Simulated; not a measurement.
# NbRu under changes of volume

One of the cells (16.155 Å³/atom); the others are scaled copies at fixed shape and fractional positions:

```
Ru Nb
1.0
     2.32893   -1.63712    0.00000
     2.32893    1.63712    0.00000
    -0.01449    0.00000    4.23709
Ru Nb
1 1
Direct
  0.50000 0.50000 0.50000
  0.00000 0.00000 0.00000
```

The cell comes from a database or a generator and needn't be the stable form of this composition.

```yaml
Program: an electronic-structure code
Functional: LDA
Potentials_or_basis: all-electron LAPW, scalar-relativistic
Cutoff: 263 eV (chosen from the basis error)
Basis_error_allowed: 0.001 eV/atom
k_mesh: 10 × 10 × 6
Occupations: fermi-dirac, width 0.05 eV
Spin: no spin polarisation
```

```tsv
volume (Å³/atom)	energy over the lowest point (meV/atom)	pressure (GPa)
15.186	0.00	-0.7
15.509	?	?
15.832	23.62	-10.6
16.155	49.32	-14.7
16.478	82.96	-18.4
16.801	123.67	-21.7
17.124	170.66	-24.7
```

Task: What does the run at 15.509 Å³/atom give?

Result: Energy over the lowest point 6.82 meV/atom; pressure -5.9 GPa.

Worked out: A Birch-Murnaghan fit of order 3 (a polynomial in V^(-2/3)) to the other rows has its minimum at 15.15 Å³/atom, just outside them, with B0 = V·E''(V) = 264 GPa and B' = 4.4 at fixed shape and positions, which overstates the stiffness. It gives 6.81 meV/atom at 15.509 Å³/atom, against the run's 6.82, and -dE/dV = -6.0 GPa, against -5.9.

Energies are extrapolated to zero smearing.

The runs don't all hold the same shells in valence.

Time and hardware: 7 timed runs behind this (LDA single point; inputs of 2 atoms) needed 50 to 56 s of wall time each (median 53 s), on one thread of Arm Neoverse V1. Launch command: `dft run input.yaml --threads 1 --pin off --max-ram 3072MiB --backend cpu --events-out ev --progress --plain --runs-dir out`. The hosts were shared, and the program was a development build.
